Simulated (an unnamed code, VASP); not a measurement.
## One calculation of Fe, two programs

INCAR

```
PREC     = Accurate       # precision mode
ENCUT    = 520            # plane-wave cutoff, eV
EDIFF    = 1E-6           # SCF threshold, eV
ISMEAR   = 0              # smearing method
SIGMA    = 0.05           # smearing width, eV
LREAL    = False          # projectors in reciprocal space
LASPH    = True           # aspherical terms in the spheres
NELM     = 80             # most SCF steps
ALGO     = Normal         # electronic algorithm
ISIF     = 2              # what is computed and relaxed
LWAVE    = False          # write WAVECAR
LCHARG   = False          # write CHGCAR
GGA      = PE             # functional
NBANDS   = 10             # bands
```

Contents of KPOINTS:

```
Automatic mesh
0
Gamma
  22 22 22
```

Contents of POSCAR:

```
Fe
1.0
   -1.3697016121      1.3697016121      1.3697016121
    1.3697016121     -1.3697016121      1.3697016121
    1.3697016121      1.3697016121     -1.3697016121
Fe
1
Direct
    0.0000000000      0.0000000000      0.0000000000
```

Input for the unnamed code:

```yaml
crystal:
  lattice:
    - [-1.3697016121, 1.3697016121, 1.3697016121]
    - [1.3697016121, -1.3697016121, 1.3697016121]
    - [1.3697016121, 1.3697016121, -1.3697016121]
  atoms:
    - { symbol: Fe, position: [0.0, 0.0, 0.0] }
basis:
  ecutwfc: 420
  ecutrho_ratio: 4
kpoints:
  mp_grid: { grid: [22, 22, 22] }
hamiltonian:
  xc: pbe
scf:
  occupations: { method: gaussian, width: 0.05 }
output:
  forces: true
  stress: true
  eigenvalues: true
```

Alike in both runs: task single point; functional PBE; k mesh 22 × 22 × 22; occupations gaussian, width 0.05 eV; no spin polarisation.

|  | VASP | unnamed code |
| --- | --- | --- |
| version | VASP 6.6.1 | unnamed code |
| potentials or method | VASP PAW PBE potentials, release 64 (Fe) | scalar-relativistic, plane waves, PAW |
| plane-wave cutoff (eV) | 520 | 420 |
| valence electrons in the cell | 8 | 16 |

|  | VASP | unnamed code | unnamed code less VASP |
| --- | --- | --- | --- |
| gap on the k mesh at the Fermi level (eV) | none | none | - |
| pressure (GPa) | 4.3 | 5.7 | +1.38 |

A gap of «none» marks a metal or a gap that the smearing closes. The two sets of potentials don't hold the same shells in valence.

Caveats: the run has no spin polarisation. Spin polarisation is off, so any magnetic state and its effect on volume and gap are missing.

Time and hardware:

- unnamed code: 2.3 s of wall time on 1 thread of an Intel Xeon at 2.7 GHz, started by `dft run input.yaml --threads 1 --pin off --max-ram 2560MiB --backend cpu --events-out ev --progress --plain --runs-dir out`.

Each time is that of a single run on a shared host, so it is rough. A run may also have computed things that aren't shown. The unnamed code was a development build.
